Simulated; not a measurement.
Deforming LaI

```yaml
crystal:
  lattice:
    - [3.92920, 0.00000, 0.00000]
    - [-1.96460, 3.40279, 0.00000]
    - [0.00000, 0.00000, 9.71200]
  atoms:
    - { symbol: La, position: [0.00000, 0.00000, 0.00000] }
    - { symbol: La, position: [0.00000, 0.00000, 0.50000] }
    - { symbol: I, position: [0.33333, 0.66667, 0.25000] }
    - { symbol: I, position: [0.66667, 0.33333, 0.75000] }
```

Atoms are numbered in the order listed.

The cell is COD entry 4343902, as deposited and not checked against the literature; nothing was relaxed.

Spin–orbit coupling is left out, though it moves levels of the heavy atoms by tenths of an eV or more.

Theory: DFT, PBEsol, all-electron LAPW, scalar-relativistic.

Numerical set-up: a Γ-centred 8×8×3 k mesh, Fermi–Dirac smearing of 0.02 eV, basis error target 1 meV/atom, no spin polarisation.

The unchanged cell is at -1.77 GPa.

In a metal, stresses and small energies carry noise from the k mesh.

x, y and z are the Cartesian axes of the cell as listed; fractional coordinates follow a strain, and an engineering shear is twice the off-diagonal strain component.

With this change (equal xy, yz and zx engineering shear strains of -2 %), what becomes of the energy and stress and forces?

Energy change +5 meV/atom; stress change (xx, yy, zz, yz, xz, xy) 0.07, 0.06, 0.16, 0.95, 0.95, 0.62 GPa, compression positive; change of the force on I4 (0.058, 0.001, 0.011) eV/Å.

With this change (equal xy, yz and zx engineering shear strains of -1 %), what becomes of the energy and stress and forces?

Energy change +1 meV/atom; stress change (xx, yy, zz, yz, xz, xy) 0.02, 0.02, 0.04, 0.47, 0.47, 0.30 GPa, compression positive; change of the force on I4 (0.026, 0.000, 0.003) eV/Å.

With this change (equal xy, yz and zx engineering shear strains of +1 %), what becomes of the energy and stress and forces?

Energy change +1 meV/atom; stress change (xx, yy, zz, yz, xz, xy) 0.02, 0.02, 0.04, -0.45, -0.45, -0.28 GPa, compression positive; change of the force on I3 (0.022, 0.000, -0.002) eV/Å.

With this change (equal xy, yz and zx engineering shear strains of +2 %), what becomes of the energy and stress and forces?

Energy change +5 meV/atom; stress change (xx, yy, zz, yz, xz, xy) 0.06, 0.06, 0.15, -0.89, -0.89, -0.55 GPa, compression positive; change of the force on I3 (0.038, -0.001, -0.010) eV/Å.

Cost: 5 timed runs behind this (inputs of 4 atoms) took 31 s to 2.2 min of wall time each (median 2.2 min), on one thread of Arm Neoverse V2 or Intel Xeon 6975P-C (Granite Rapids). Launch command: `dft run input.yaml --threads 1 --pin off --max-ram 4096MiB --backend cpu --events-out ev --progress --plain --runs-dir out`. The hosts were shared, and the program was a development build.
